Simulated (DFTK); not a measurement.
TaC:

```
Ta C
1.0
     0.00000    2.22300    2.22300
     2.22300    0.00000    2.22300
     2.22300    2.22300    0.00000
Ta C
1 1
Cartesian
  0.0000 0.0000 0.0000
  2.2230 2.2230 2.2230
```

Base run:

```yaml
Program: DFTK 0.8.2
Functional: WC
Potentials_or_basis: SG15 1.2 (PBE)
Cutoff: 1225 eV
k_mesh: 10 × 10 × 10
Occupations: fermi-dirac, width 0.05 eV
Spin: no spin polarisation
```

Its results: band gap on the k mesh none (metal or under the smearing width); pressure -1.5 GPa.

After a change of settings the same cell gave: band gap on the k mesh none (metal or under the smearing width); pressure -3.7 GPa. Which change was it?
A. functional from WC to PBEsol
B. functional from WC to PBE; potentials or basis from SG15 1.2 (PBE) to dojo.nc.sr.pbe.v0_4_1.standard.upf (PBE); cutoff from 1225 eV to 1116 eV; valence electrons from 31 to 17
C. functional from WC to RPBE
D. functional from WC to AM05

D.

Caveats: the potentials were made for another functional, which shifts forces and pressure.

Cost: 9 timed runs behind this (inputs of 2 atoms) needed 86 s to 2.6 min of wall time each (median 2.5 min), on one thread of various AMD EPYC processors. For example: PBE single point (2 runs), 86 s to 2.5 min each; RPBE single point, 2.6 min. This isn't a like-for-like benchmark. The hosts were shared, so the times are rough.
